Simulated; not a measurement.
A run of the program:

Contents of input.yaml:

```yaml
crystal:
  lattice:
    - [2.9, 0.0, 0.0]
    - [0.0, 2.9, 0.0]
    - [0.0, 0.0, 2.9]
  atoms:
    - { symbol: Mn, position: [0.0, 0.0, 0.0], spin: 4.0 }
    - { symbol: V, position: [0.5, 0.5, 0.5], spin: 2.0 }
hamiltonian:
  xc: pbe
  pseudopotentials: { kind: paw }
magnetization:
  spin_polarized: true
kpoints:
  mp_grid: { grid: [9, 9, 9] }
scf:
  occupations: { method: fermi_dirac, width: 0.05 }
output:
  forces: true
  stress: true
  eigenvalues: true
```

Potentials or basis: built-in PAW.

The run is started by

```sh
$ dft run input.yaml --threads 2 --pin off --max-ram 5120MiB --backend cpu --events-out ev --progress --plain --runs-dir out
```

Hardware: 2 threads of Arm Neoverse V1 (shared host).

Estimate the wall time of this run.

Run time: 2.9 s on 2 threads of Arm Neoverse V1 (shared host), peak memory 0.34 GiB. Counts: scf iterations 13, plane waves 461, k points 35, bands 21.
